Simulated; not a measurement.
# Pressure against volume in NaGa4

The cell was found by a structure search, and a cell as deposited in COD relaxes into it.

Theory: DFT PBE, scalar-relativistic, plane waves, PAW. The final run on the 5-atom cell used 420 eV, a Γ-centred 10×10×10 mesh, 0.10 eV smearing and no spin polarisation.

```cif
data_structure
_symmetry_space_group_name_H-M 'P 1'
_symmetry_Int_Tables_number 1
_cell_length_a 6.4165
_cell_length_b 6.4165
_cell_length_c 6.4165
_cell_angle_alpha 141.014
_cell_angle_beta 141.014
_cell_angle_gamma 56.317
_cell_volume 103.74
loop_
_atom_site_label
_atom_site_type_symbol
_atom_site_fract_x
_atom_site_fract_y
_atom_site_fract_z
_atom_site_occupancy
Na1 Na 0.00000 0.00000 0.00000 1
Ga1 Ga 0.75000 0.25000 0.50000 1
Ga2 Ga 0.25000 0.75000 0.50000 1
Ga3 Ga 0.38900 0.38900 0.00000 1
Ga4 Ga 0.61100 0.61100 0.00000 1
```

The cell was set to several volumes, with shape and atoms relaxed at each where symmetry leaves them free. Pressure is positive in compression, and energies count from the lowest row. No row has a gap on its mesh.

| row | V (Å³/atom) | P (GPa) | ΔE (meV/atom) |
| --- | --- | --- | --- |
| 1 | 18.258 | 6.92 | 47.9 |
| 2 | 18.881 | 4.73 | 25.5 |
| 3 | 19.503 | ? | ? |
| 4 | 20.125 | 1.33 | 2.6 |
| 5 | 20.748 | 0.03 | 0.0 |
| 6 | 21.370 | -1.05 | 2.1 |
| 7 | 21.993 | -1.97 | 8.0 |
| 8 | 22.823 | -2.97 | 20.9 |

Question: Find B = −V·ΔP/ΔV from rows 4 and 6 and from rows 1 and 2, and from the two its slope B′ and its value B0 at zero pressure.

Answer: Rows 4 and 6 give −(20.125 + 21.370)/2 × (-1.05 − (1.33))/(21.370 − 20.125) = 39.7 GPa at a mean pressure of 0.14 GPa. Rows 1 and 2 give −(18.258 + 18.881)/2 × (4.73 − (6.92))/(18.881 − 18.258) = 65.3 GPa at a mean pressure of 5.83 GPa. So B′ = (65.3 − 39.7)/(5.83 − (0.14)) = 4.50 and B0 = 39.7 − 4.50 × (0.14) = 39.1 GPa. A third-order Birch–Murnaghan fit to all the energies gives B0 = 39.5 GPa and B′ = 4.8.

Question: Estimate the pressure and energy of row 3.

Answer: From row 5, V0 = 20.748 × (1 + (0.03)/39.1) = 20.764 Å³/atom. Murnaghan's form P = (B0/B′)·[(V0/V)^B′ − 1] gives (39.1/4.50) × [(20.764/19.503)^4.50 − 1] = 2.83 GPa; the computed pressure is 2.89 GPa, so the estimate is off by -0.06 GPa. The work of compression from row 4, with the mean of the two pressures, gives ΔE = 2.6 + (2.83 + 1.33)/2 × (20.125 − 19.503)/160.2 × 1000 = 10.7 meV/atom (1 eV/Å³ = 160.2 GPa); the computed value is 10.7 meV/atom.

All volumes keep the k mesh of the relaxed cell. A later test with randomly moved atoms came back to the same energy, though modes that don't fit the test's cell weren't probed.

Wall-clock times with 5 atoms in the input, where recorded: PBE fixed-volume relaxation (7 runs), 55 to 91 s each; PBE cell relaxation (4 runs), 20 s to 1.7 min each. They ran on one thread of Intel Xeon at 2.7 GHz. Launch command: `dft run input.yaml --threads 1 --pin off --max-ram 2560MiB --backend cpu --events-out ev --progress --plain --runs-dir out`. Each time covers all that its run computed. The hosts were shared, and the program was a development build.
